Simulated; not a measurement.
Theory: DFT PBE, scalar-relativistic, plane waves, PAW. All cells share a 420 eV cutoff and Γ-centred k meshes spaced at most about 0.3 Å⁻¹ (about 0.25 or finer for metals, 2π included). No spin polarisation.

Temperature and zero-point effects are left out.

Question: Which of these relaxed structures of Cs2S3 is the lowest in energy?
A.

```
CELL_PARAMETERS angstrom
9.85315 0.00000 0.00000
0.00000 9.85315 0.00000
0.00000 0.00000 3.75677
ATOMIC_POSITIONS crystal
Cs 0.29188 0.79188 0.00000
Cs 0.20812 0.29188 0.00000
Cs 0.70812 0.20812 0.00000
Cs 0.79188 0.70812 0.00000
S 0.00000 0.00000 0.00000
S 0.50000 0.50000 0.00000
S 0.07176 0.57176 0.50000
S 0.42824 0.07176 0.50000
S 0.92824 0.42824 0.50000
S 0.57176 0.92824 0.50000
```

B.

```
CELL_PARAMETERS angstrom
4.96689 -3.97858 0.00000
4.96689 3.97858 0.00000
-3.63515 0.00000 4.81651
ATOMIC_POSITIONS crystal
Cs 0.87534 0.87534 0.37789
Cs 0.23085 0.23085 0.23072
S 0.50674 0.06835 0.78820
S 0.06835 0.50674 0.78820
S 0.43495 0.43495 0.93207
```

Answer: B. The other, A, lies 0.37 eV/atom higher. Forms: B Cm; A P4/mbm. Counting S atoms around Cs (those within 1.25 times the shortest such distance or 1.15 times the sum of covalent radii; a plus sign parts nearer from farther groups; a slash parts the counts of unlike sites): B has Cs 7/6+2; A has Cs 8. B holds S–S units of three or more atoms (shortest 2.10 Å); A holds S–S pairs (shortest 2.00 Å). Origin: A, invented; B, invented, then shaken at random and relaxed again. The lowest form computed isn't among them: it has space group Cmc2_1 (No. 36), 36.9 Å³/atom, is reached from a cell as deposited in COD and lies 38 meV/atom below the best shown.

A magnetic state wasn't ruled out in cells without spin, among them P4/mbm. Cells relaxed within their symmetry can be saddle points. Some structure types and database cells were kept out of the candidates from the start, so a known form may be missing.
